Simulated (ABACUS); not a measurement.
# GaAgS2 under changes of volume

One of the cells (21.489 Å³/atom); the others are scaled copies at fixed shape and fractional positions:

```
Ag Ga S
1.0
     4.06645   -4.06711    0.00000
     4.06645    4.06711    0.00000
    -4.05923    0.00000    5.19723
Ag Ga S
2 2 4
Direct
  0.11817 0.87225 0.50604
  0.87225 0.11817 0.00604
  0.61873 0.36928 0.50627
  0.36928 0.61873 0.00627
  0.70398 0.99457 0.25486
  0.49608 0.28294 0.75784
  0.99457 0.70398 0.75486
  0.28294 0.49608 0.25784
```

The cell comes from a database or a generator and needn't be the stable form of this composition.

```yaml
Program: ABACUS 3.10.1
Functional: PBE
Potentials_or_basis: PseudoDojo NC SR 0.4.1 PBE standard
Cutoff: 1116 eV
Density_cutoff: 4463 eV
Basis: plane waves
k_mesh: 5 × 5 × 5
Occupations: fermi-dirac, width 0.05 eV
Spin: no spin polarisation
```

```csv
volume (Å³/atom),energy over the lowest point (meV/atom),pressure (GPa),gap on the mesh (eV),largest force (eV/Å)
20.199,41.54,7.3,1.33,0.415
20.629,24.38,5.4,1.25,0.343
21.059,12.14,3.7,1.16,0.275
21.489,4.30,2.1,1.08,0.211
21.919,0.39,0.7,1.01,0.152
22.348,0.00,-0.5,0.93,0.097
22.778,?,?,?,?
```

Question: What does the run at 22.778 Å³/atom give?

Answer: Energy over the lowest point 2.75 meV/atom; pressure -1.6 GPa; gap on the mesh 0.86 eV; largest force 0.045 eV/Å.

Worked out: A Birch-Murnaghan fit of order 3 (a polynomial in V^(-2/3)) to the other rows has its minimum at 22.18 Å³/atom with B0 = V·E''(V) = 63 GPa and B' = 4.7 at fixed shape and positions, which overstates the stiffness. It gives 2.75 meV/atom at 22.778 Å³/atom, against the run's 2.75, and -dE/dV = -1.6 GPa, against -1.6. A straight line through the other rows of the gap, of slope -3.96 eV per unit of ln V (its deformation potential), extrapolates to 0.85 eV, against the run's 0.86.

Energies are extrapolated to zero smearing.

Spin-orbit coupling on Ag, Ga is left out.

Time and hardware: 7 timed runs behind this (PBE equation of state; inputs of 8 atoms) needed 72 s to 1.7 min of wall time each (median 99 s), on 4 MPI ranks of AMD EPYC 9R45 (Zen 5). Launch command: `OMP_NUM_THREADS=1 mpirun -np 4 abacus > log`. The hosts were shared with other jobs.
